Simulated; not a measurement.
# EuAl2Ga2

**What was measured.** From “Charge density wave behavior and order-disorder in the antiferromagnetic metallic series Eu(Ga1-xAlx)4”, 2018, arxiv:1804.02076, for a bulk crystal of EuAl2Ga2 at 90 K: lattice constant a 4.3301 ± 0.0007 Å; lattice constant c 10.9253 ± 0.0017 Å.

Computed with an electronic-structure code (plane waves, PAW, 420 eV cutoff): PBE+U (U_eff = 6 eV on Eu 4f), scalar-relativistic, collinear spin, 8×8×8 k-mesh, Gaussian smearing of 0.05 eV. The datasets are the program's generated set soft_2.

```xyz
5
Lattice="-2.1658 2.1658 5.5551 2.1658 -2.1658 5.5551 2.1658 2.1658 -5.5551" Properties=species:S:1:pos:R:3 pbc="T T T"
Al    0.0000    2.1658    2.7775
Al    2.1658    0.0000    2.7775
Eu    0.0000    0.0000    0.0000
Ga    0.0000    0.0000    6.8283
Ga    0.0000    0.0000    4.2819
```

The chain of runs began from a structure of the Materials Project database, expanded in volume; all values here are this work's own. Such entries can be computed or ordered models and not known phases.

Magnetic state: ferromagnetic, site spin moments Eu 6.94 μB.

The cell above was scaled in volume, and shape and atoms were relaxed at each volume within its symmetry. Energies are counted from the cell above.

The cell is relaxed to zero pressure at this level.

```csv
V (Å³/atom),ΔE (meV/atom),P (GPa),largest moment (μB)
19.70,12.2,3.6,6.91
20.01,6.3,2.5,6.92
20.43,1.5,1.2,6.93
20.85,0.0,0.0,6.94
21.26,1.4,-1.1,6.94
21.68,5.5,-2.0,6.95
22.30,?,?,?
22.93,31.2,-4.4,6.97
```

Fill in the withheld row.

ΔE (meV/atom): 16.1, P (GPa): -3.3, largest moment (μB): 6.96.

What do the points give for the equilibrium volume, the bulk modulus and its pressure derivative (third-order Birch–Murnaghan)?

V0 = 20.84 Å³/atom, B0 = 57 GPa, B0′ = 4.2.

B0·V0 = 56.5 GPa × 20.84 Å³ = 7.35 eV/atom sets the scale: near the minimum ΔE ≈ ½ B0 V0 x², with x = V/V0 − 1, and a pressure of 0.6 GPa squeezes the volume by about 1 %. At the ends of the curve: x = −5.5 % predicts 11.1 meV/atom and the run gives 12.2; x = +10.0 % predicts 36.8 meV/atom and the run gives 31.2. The lopsidedness is anharmonic: atoms resist being pushed together more than being pulled apart.

**Against experiment.** A measured lattice constant a of EuAl2Ga2 is 4.3301 Å (90 K; “Charge density wave behavior and order-disorder in the antiferromagnetic metallic series Eu(Ga1-xAlx)4”, 2018, arxiv:1804.02076); the calculated 4.332 Å misses it by 0.0 %. A measured lattice constant c of EuAl2Ga2 is 10.9253 Å (90 K; “Charge density wave behavior and order-disorder in the antiferromagnetic metallic series Eu(Ga1-xAlx)4”, 2018, arxiv:1804.02076); the calculated 11.110 Å misses it by +1.7 %. The calculation is for a static lattice, without zero-point motion or thermal expansion.

These numbers lack spin–orbit coupling. The run wasn't fully tested for a lower electronic state. Site moments are of spin, integrated over atomic spheres. No antiparallel order was tried.

Run times: 8 of the runs behind this (inputs of 5 atoms) took 34 to 51 s of wall time each (median 35 s), on 4 threads of Arm Neoverse V2. Launch command: `dft run input.yaml --threads 4 --pin off --max-ram 7168MiB --backend cpu --events-out ev --progress --plain --runs-dir out`. The hosts were shared with other jobs. The program was a development build.
